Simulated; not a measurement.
Input and command of a calculation (plane waves; scalar-relativistic PAW potentials unless the input names others):

```yaml
crystal:
  lattice:
    - [3.8969709562, 0.0, -0.0282107687]
    - [0.0, 3.9177219726, 0.0]
    - [-1.892501216, 0.0, 6.7128402475]
  atoms:
    - { symbol: Ta, position: [0.646365686, 0.0, 0.7921547345] }
    - { symbol: Ta, position: [0.353634314, 0.0, 0.2078452655] }
    - { symbol: O, position: [0.650545214, 0.5, 0.7990690524] }
    - { symbol: O, position: [0.349454786, 0.5, 0.2009309476] }
    - { symbol: O, position: [0.1855020193, 0.0, 0.8702948231] }
    - { symbol: O, position: [0.8144979807, 0.0, 0.1297051769] }
    - { symbol: O, position: [0.5, 0.0, 0.5] }
basis:
  ecutwfc: 420
kpoints:
  mp_grid: { grid: [1, 1, 1] }
hamiltonian:
  xc: pbesol
scf:
  occupations: { method: gaussian, width: 0.05 }
  max_iter: 75
output:
  forces: true
  eigenvalues: true
  stress: true
```

```bash
dft run input.yaml --threads 2 --pin off --max-ram 5120MiB --backend cpu --events-out ev --progress --plain --runs-dir out
```

Abridged log:
```
Basis set: ecut = 420 eV, 2029 PW (Γ), exchange–correlation on 54×54×96 points (8 copies of the dense FFT grid, shifted against one another)
Bands: 35, of which v1, the nominal top of the filled ones, is band 28 counted from 1 (27 counted from 0)
Symmetry: 4 space group operations
k-points: 1
SCF iter   1: F=—  HF=-22408.663014 eV  |F-HF|=—  |Δ(HF+E_count)|=         —  Δρ=7.62e-2  dr2=6.22e0  ethr=1.77e-3  ⟨swp⟩=5.0  Hψ=147  notcnv=0
SCF iter   2: F=—  HF=-22406.831868 eV  |F-HF|=—  |Δ(HF+E_count)|=    1.83e0  Δρ=3.17e-2  dr2=8.67e-1  ethr=1.77e-3  ⟨swp⟩=3.0  Hψ=70  notcnv=0  defer=2
SCF iter   3: F=—  HF=-22406.567962 eV  |F-HF|=—  |Δ(HF+E_count)|=   2.64e-1  Δρ=1.46e-2  dr2=2.65e-1  ethr=1.55e-3  ⟨swp⟩=2.0  Hψ=45  notcnv=0  defer=1
automatic band count: iteration 3 solves 33 bands in place of 35: the levels show a gap, and the empty bands left out lie too high to hold charge; the band table lists the bands solved (type scf.n_extra_bands for more)
SCF iter   4: F=—  HF=-22406.652006 eV  |F-HF|=—  |Δ(HF+E_count)|=   8.40e-2  Δρ=9.45e-2  dr2=9.84e0  ethr=4.74e-4  ⟨swp⟩=2.0  Hψ=53  notcnv=0  recentre
automatic band count: iteration 4 solves 32 bands in place of 33: the levels show a gap, and the empty bands left out lie too high to hold charge; the band table lists the bands solved (type scf.n_extra_bands for more)
SCF iter   5: F=—  HF=-22406.523937 eV  |F-HF|=—  |Δ(HF+E_count)|=   1.28e-1  Δρ=1.20e-2  dr2=1.78e-1  ethr=4.74e-4  ⟨swp⟩=2.0  Hψ=50  notcnv=0
SCF iter   6: F=—  HF=-22406.507188 eV  |F-HF|=—  |Δ(HF+E_count)|=   1.67e-2  Δρ=8.46e-3  dr2=9.46e-2  ethr=3.17e-4  ⟨swp⟩=2.0  Hψ=40  notcnv=0
SCF iter   7: F=—  HF=-22406.511234 eV  |F-HF|=—  |Δ(HF+E_count)|=   4.05e-3  Δρ=9.37e-3  dr2=9.99e-2  ethr=1.69e-4  ⟨swp⟩=1.0  Hψ=32  notcnv=0
SCF iter   8: F=—  HF=-22406.505927 eV  |F-HF|=—  |Δ(HF+E_count)|=   5.31e-3  Δρ=8.32e-3  dr2=7.76e-2  ethr=1.69e-4  ⟨swp⟩=1.0  Hψ=32  notcnv=0
   ...
SCF iter  12: F=—  HF=-22406.497001 eV  |F-HF|=—  |Δ(HF+E_count)|=   1.48e-4  Δρ=4.92e-4  dr2=2.64e-4  ethr=2.85e-8  ⟨swp⟩=3.0  Hψ=78  notcnv=0
SCF iter  13: F=—  HF=-22406.496996 eV  |F-HF|=—  |Δ(HF+E_count)|=   4.97e-6  Δρ=3.84e-4  dr2=1.61e-4  ethr=2.85e-8  ⟨swp⟩=2.0  Hψ=49  notcnv=0
SCF iter  14: F=—  HF=-22406.496989 eV  |F-HF|=—  |Δ(HF+E_count)|=   6.13e-6  Δρ=6.97e-5  dr2=5.70e-6  ethr=2.85e-8  ⟨swp⟩=2.0  Hψ=33  notcnv=0
SCF iter  15: F=—  HF=-22406.496989 eV  |F-HF|=—  |Δ(HF+E_count)|=   2.82e-8  Δρ=5.75e-5  dr2=3.88e-6  ethr=1.02e-8  ⟨swp⟩=1.0  Hψ=32  notcnv=0
SCF iter  16: F=—  HF=-22406.496989 eV  |F-HF|=—  |Δ(HF+E_count)|=   8.91e-8  Δρ=3.45e-5  dr2=1.34e-6  ethr=6.94e-9  ⟨swp⟩=1.0  Hψ=32  notcnv=0
SCF iter  17: F=—  HF=-22406.496989 eV  |F-HF|=—  |Δ(HF+E_count)|=   2.84e-8  Δρ=1.67e-5  dr2=2.81e-7  ethr=2.39e-9  ⟨swp⟩=1.0  Hψ=32  notcnv=0
SCF iter  18: F=—  HF=-22406.496989 eV  |F-HF|=—  |Δ(HF+E_count)|=  6.18e-11  Δρ=1.19e-5  dr2=1.66e-7  ethr=1.79e-10  ⟨swp⟩=4.0  Hψ=110  notcnv=0
SCF iter  19: F=-22406.496989 eV  HF=-22406.496989 eV  |F-HF|=5.36e-8  |Δ(HF+E_count)|=   4.10e-9  Δρ=7.41e-6  dr2=6.41e-8  ethr=1.79e-10  ⟨swp⟩=3.0  Hψ=76  notcnv=0
SCF 1 converged in 19 iterations: F = -22406.496989 eV  dr2 = 6.41e-8
SCF converged after 19 iterations
Free energy (F): -22406.496989 eV
Harris-Foulkes:  -22406.496989 eV  (|F-HF|=5.36e-8)
Internal energy: -22406.479895 eV  (E = F + TS)
E sigma→0 (E₀):  -22406.488442 eV
Entropy (-TS):   -0.017094 eV (-2.442 meV/atom)
Fermi energy:    7.444921 eV
--- Forces (eV/Å), atoms counted from 1 ---
  atom   1  Ta    -0.78227996     0.00000000    -9.22206315
  atom   2  Ta     0.78227996     0.00000000     9.22206315
  atom   3  O      0.55512554     0.00000000     1.08895892
  atom   4  O     -0.55512554     0.00000000    -1.08895892
  atom   5  O      0.25032535     0.00000000     7.81953926
  atom   6  O     -0.25032535     0.00000000    -7.81953926
  atom   7  O      0.00000000     0.00000000     0.00000000
--- Stress (GPa, compression-positive) ---
       -3.327490       0.000000       0.289553
        0.000000      42.317375       0.000000
        0.289552       0.000000     -14.838658
  P = ⅓ Tr σ = 8.0504 GPa (80.504 kbar)
```

Find the fault.

The fault is one k-point for a small cell (kpoints.mp_grid.grid: [8, 8, 4] → [1, 1, 1], the first being the value of the sound run). Setting it back cures it. The run converged all the same, with an energy at zero smearing 2.5 eV/atom above the reference's, pressure 8.05 GPa, largest force 9.255 eV/Å, gap on the mesh 0.11 eV, so convergence alone doesn't show that an input is right. A reference run from the same start on usual settings converged with pressure -12.01 GPa, largest force 0.558 eV/Å, gap on the mesh 2.06 eV.

It took 0.46 s on 2 threads of AMD EPYC 9R45 96-Core Processor (Zen 5), on a shared host, peak memory 0.35 GiB.